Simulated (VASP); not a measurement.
Input of a VASP 6.6.1 run:

INCAR

```
SYSTEM = SrSi
ALGO = Fast
EDIFF = 1E-8
ENCUT = 520
GGA = PE
ISIF = 2
ISMEAR = -1
LASPH = .True.
LCHARG = .False.
LEFG = .True.
LREAL = .False.
LWAVE = .False.
NBANDS = 22
NELM = 100
PREC = Accurate
SIGMA = 0.05
```

The input KPOINTS:

```
k-points
0
Gamma
  8 8 8
  0 0 0
```

File POSCAR:

```
SrSi
1.0
    2.4150000000     -5.6650000000      0.0000000000
    2.4150000000      5.6650000000      0.0000000000
    0.0000000000      0.0000000000      4.0400000000
Sr Si
2 2
Direct
    0.6400000000      0.3600000000      0.7500000000
    0.3600000000      0.6400000000      0.2500000000
    0.9340000000      0.0660000000      0.7500000000
    0.0660000000      0.9340000000      0.2500000000
```

Potentials or basis: VASP PAW PBE potentials, release 64 (Sr_sv, Si).

The run is started by

```console
$ cat potpaw_PBE.64/Sr_sv/POTCAR potpaw_PBE.64/Si/POTCAR > POTCAR
$ mpirun -np 1 vasp_std > vasp.out
```

Estimate the largest force.

0.244 eV/Å.

Estimate the band gap on the k mesh.

none (metal or under the smearing width).

Estimate the pressure.

0.1 GPa.

Forces in eV/Å, atoms in the order of the input:
```
Sr   0.000  0.066  0.000
Sr   0.000 -0.066  0.000
Si   0.000 -0.244  0.000
Si   0.000  0.244  0.000
```

Run time: the VASP run behind this (4 atoms in its input) took 8.2 min of wall time on one MPI rank of Intel Xeon Platinum 8375C (Ice Lake). The host was shared with other jobs.
